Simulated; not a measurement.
Crystal: InPd.

```
In Pd
1.0
     3.27188    0.00000    0.00000
     0.00000    3.27188    0.00000
     0.00000    0.00000    3.27188
In Pd
1 1
Direct
  0.00000 0.00000 0.00000
  0.50000 0.50000 0.50000
```

The cell comes from a database or a generator and needn't be the stable form of this composition.

Base run:

```yaml
Program: an electronic-structure code
Functional: PBEsol
Potentials_or_basis: all-electron PAW datasets made for the crystal
Cutoff: 260 eV
Density_cutoff: 1040 eV
k_mesh: 8 × 8 × 8
Occupations: fermi-dirac, width 0.05 eV
Spin: no spin polarisation
```

Its results: pressure -3.0 GPa.

Problem. After a change of settings the same cell gave: pressure 2.0 GPa. Which change was it?
A. potentials or basis from all-electron PAW datasets made for the crystal to all-electron LAPW, inner shells corrected to Dirac's equation; cutoff from 260 eV to 250 eV; density cutoff from 1040 eV to 1002 eV
B. functional from PBEsol to PBE; potentials or basis from all-electron PAW datasets made for the crystal to all-electron LAPW, scalar-relativistic; cutoff from 260 eV to 250 eV; density cutoff from 1040 eV to 1002 eV
C. functional from PBEsol to r2SCAN; potentials or basis from all-electron PAW datasets made for the crystal to all-electron LAPW, scalar-relativistic; cutoff from 260 eV to 250 eV; density cutoff from 1040 eV to 1002 eV
D. potentials or basis from all-electron PAW datasets made for the crystal to all-electron LAPW, non-relativistic; cutoff from 260 eV to 251 eV; density cutoff from 1040 eV to 1002 eV

Solution. D.

Caveats: relativity is left out, which matters for the heavier elements (some runs).

Not every run made on this cell is shown here.

Timing: 8 timed runs behind this (inputs of 2 atoms) took 5.7 to 23 s of wall time each (median 8.5 s), on one thread of various Arm Neoverse and Intel Xeon processors. Of these: PBEsol band structure (5 runs), 5.7 to 8.6 s each; PBE single point, 22 s; r2SCAN band structure, 23 s. Launch command: `dft run input.yaml --threads 1 --pin off --max-ram 3072MiB --backend cpu --events-out ev --progress --plain --runs-dir out`. Each time covers all that its run computed. The hosts were shared with other jobs. The program was a development build.
